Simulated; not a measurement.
ZrSeS (P3m1) from a database of computed structures, relaxed with r2SCAN+rVV10: space group P3m1 (No. 156), trigonal; a = 3.731 Å, c = 6.027 Å in the conventional setting, 24.22 Å³ an atom. Zr has 3 S at 2.56 Å and 3 Se at 2.69 Å; Se has 3 Zr at 2.69 Å; S has 3 Zr at 2.56 Å. One-shot G0W0@r2SCAN in a PAW code on a 6×6×2 mesh (contour deformation, no spin-orbit coupling), from an r2SCAN gap of 0.916 eV over the mesh points (the G0W0 gap is indirect on the mesh); the number N of bands summed and the screening cutoff rise together. No spin polarisation and no zero-point or thermal motion.

```csv
N,cutoff (eV),1000/N,G0W0 gap (eV)
135,80,7.407,1.361
290,140,3.448,1.469
```

Lay a straight line in 1000/N through these rows.
The slope is -0.0273 eV per unit of 1000/N and the intercept 1.563 eV.

Predict the gap at N = 519 (210 eV).
1.563 + (-0.0273) × 1.927 = 1.510 eV; the run gives 1.513 eV, +0.003 eV from the line.

With that run's result added, what limit do the last two rows suggest?
Their slope is (1.513 − 1.469)/(1.927 − 3.448) = -0.0289, which meets 1/N = 0 at 1.57 eV, against 1.563 eV from the first line. The two lines nearly agree; the k mesh isn't extrapolated.

The runs are scalar-relativistic, without spin-orbit coupling.

Cost: 3 timed runs behind this (inputs of 3 atoms) needed 45 s to 16 min of wall time each, on 2 threads of Arm Neoverse V2. Launch command: `dft run input.yaml --threads 2 --pin off --max-ram 3686MiB --backend cpu --events-out ev --progress --plain --runs-dir out`. The hosts were shared with other jobs. The program was a development build.
